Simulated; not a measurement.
**SrCuO₂: which solution is lowest?**

System: SrCuO₂, the coordinates of a database entry, unrelaxed (space group Cmcm); the cell holds 8 atoms. Forces or pressure are large there, so the entry is far from the computed equilibrium and may be faulty or of a sample under other conditions, or the chosen U doesn't suit it. Source: COD entry 1525982, which need not be the ambient phase.

```xyz
8
Lattice="1.7860 -8.1595 0.0000 1.7860 8.1595 0.0000 0.0000 0.0000 3.8840" Properties=species:S:1:pos:R:3 pbc="T T T"
O     1.7860    7.2130    0.9710
O     1.7860   -7.2130    2.9130
O     1.7860   -5.2058    0.9710
O     1.7860    5.2058    2.9130
Cu    1.7860   -7.1477    0.9710
Cu    1.7860    7.1477    2.9130
Sr    1.7860   -2.9374    0.9710
Sr    1.7860    2.9374    2.9130
```

Numbers behind element symbols give the atom's place in this list.

The calculation used a development build ahead of 0.2.0, DFT, PBE+U, PAW, plane waves, scalar-relativistic.

| Setting | Value |
| --- | --- |
| Hubbard term (Dudarev form) | U − J = 5.1 eV on Cu d, on Löwdin-orthonormalised all-electron atomic orbitals |
| Plane-wave cutoff | 420 eV |
| k-point mesh | 5×5×5 (Γ-centred) |
| Occupations | Fermi–Dirac smearing, 0.05 eV |

Moments by site are taken inside atomic spheres; the rest lies between them.

A small moment in a metal is sensitive to the mesh and the smearing. A static U favours moments and orbital order; the result depends on U and need not be the measured state.

The mesh is too coarse to rank close states of a metal with certainty: differences of some tens of meV/atom may change, at times in sign.

States within about 5 meV/atom are too close for this mesh, smearing and search to settle their order. The order of the states may change once the cell relaxes. Only collinear orders within this cell were tried; the true ground state may need a larger cell.

Problem. Order these self-consistent states from lowest to highest free energy.
A. non-magnetic (no spin polarisation), no gap on the k-mesh; pressure 5.5 GPa
B. ferromagnetic, site moments Cu5 0.12, Cu6 0.12 μB, total 0.40 μB per cell, no gap on the k-mesh; pressure 5.5 GPa; occupation eigenvalues Cu5 up 0.85 0.97 1.00 1.00 1.00, down 0.73 0.97 1.00 1.00 1.00; Cu6 up 0.85 0.97 1.00 1.00 1.00, down 0.73 0.97 1.00 1.00 1.00
C. ferromagnetic, site moments Cu5 0.39, Cu6 0.39 μB, total 1.20 μB per cell, no gap on the k-mesh; pressure 5.7 GPa; occupation eigenvalues Cu5 up 0.94 0.98 1.00 1.00 1.00, down 0.58 0.97 1.00 1.00 1.00; Cu6 up 0.94 0.98 1.00 1.00 1.00, down 0.58 0.97 1.00 1.00 1.00

Solution. C (0.0 meV/atom), B (2.1 meV/atom), A (4.0 meV/atom).

Cost: 3 timed runs behind this (inputs of 8 atoms) took 6.3 to 55 s of wall time each, on 2 threads of Intel Xeon 6975P-C (Granite Rapids). Launch command: `dft run input.yaml --threads 2 --pin off --max-ram 5120MiB --backend cpu --events-out ev --progress --plain --runs-dir out`. The hosts were shared with other jobs.
